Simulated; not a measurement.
Crystal: NiPt.

```
Pt Ni
1.0
     2.70994    0.00000    0.00000
     0.00000    2.70994    0.00000
     0.00000    0.00000    3.57832
Pt Ni
1 1
Cartesian
  0.0000 0.0000 0.0000
  1.3550 1.3550 1.7892
```

The cell comes from a database or a generator and needn't be the stable form of this composition.

Base run:

```yaml
Program: an electronic-structure code
Functional: PBE
Potentials_or_basis: built-in PAW
Cutoff: "420 eV (not typed: the program's choice for these potentials)"
k_mesh: 10 × 10 × 8
Occupations: fermi-dirac, width 0.05 eV
Spin: no spin polarisation
```

Its results: band gap on the k mesh none (metal or under the smearing width); pressure 3.0 GPa.

The run is repeated on the same cell with these changes: spin from no spin polarisation to collinear spin, random start. What comes out?

Band gap on the k mesh none (metal or under the smearing width); pressure 4.8 GPa; net moment 1.11 μB per cell; site moments Pt +0.37; Ni +0.77 μB.

Of two timed runs behind this (PBE single point; inputs of 2 atoms), the shorter needed 3.3 s of wall time and the longer 9.2 s, on 2 threads of Arm Neoverse V1. The hosts were shared, and the program was a development build.
